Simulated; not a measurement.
Runs of the program on Co. The structure is hexagonal, space group P6_3/mmc (No. 194). Conventional cell: a = 2.471 Å, b = 2.471 Å, c = 8.088 Å, α = 90.00°, β = 90.00°, γ = 120.00°. Co (site symmetry -6m2) is surrounded by 12 Co at 2.47 Å. Co (site symmetry -3m) has 12 Co at 2.47 Å as nearest neighbours.

```csv
task,level,spin,fixed moment (μB),cell,k mesh,gap on the mesh (eV),pressure (GPa),moment (μB),relaxed volume (Å³/atom)
single point,PBE,"collinear, ferromagnetic start",16.0,as given,10 × 10 × 3,-,117.3,16.00,-
single point,PBE,"collinear, ferromagnetic start",2.0,as given,10 × 10 × 3,-,-6.1,2.00,-
relaxation of cell and atoms,PBE,"collinear, ferromagnetic start",-,relaxed,12 × 12 × 4,none,0.0,6.67,(b)
single point,PBE,"collinear, ferromagnetic start",12.0,as given,10 × 10 × 3,-,50.2,12.00,-
single point,PBE,"collinear, program default start",0.0,as given,10 × 10 × 3,-,-8.3,0.00,-
relaxation of cell and atoms,PBE+D3(BJ)-ATM,"collinear, ferromagnetic start",-,relaxed,12 × 12 × 4,none,0.0,(a),10.66
single point,PBE,"collinear, ferromagnetic start",8.0,as given,10 × 10 × 3,-,12.2,8.00,-
single point,PBE,"collinear, ferromagnetic start",4.0,as given,10 × 10 × 3,-,-3.1,4.00,-
```

Alike in all rows: potentials or basis built-in PAW; cutoff (eV) 420; smearing fermi-dirac 0.05 eV.

Problem. Estimate the missing entries.

Solution. (a) 6.60; (b) 10.92.

Caveats: the total moment is fixed, so each spin has its own Fermi level (some runs); the thresholds are loose for stress (some runs); the pressure on the cell as given is tens of GPa (some runs); the plane-wave basis is chosen anew once the cell has moved, so the energies of steps on either side of that aren't comparable (some runs); pairwise dispersion overbinds metals, which lowers pressure and volume (some runs).

A gap of «none» marks a metal or a gap under the smearing width.

Run times: 8 timed runs behind this (inputs of 4 atoms) took 2.2 to 66 s of wall time each (median 6.1 s), on 2 threads of Arm Neoverse V1. Of these: PBE single point (6 runs), 2.2 to 51 s each; PBE cell relaxation, 66 s. Launch command: `dft run input.yaml --threads 2 --pin off --max-ram 5632MiB --backend cpu --events-out ev --progress --plain --runs-dir out`. This isn't a like-for-like benchmark. The hosts were shared, and the program was a development build.
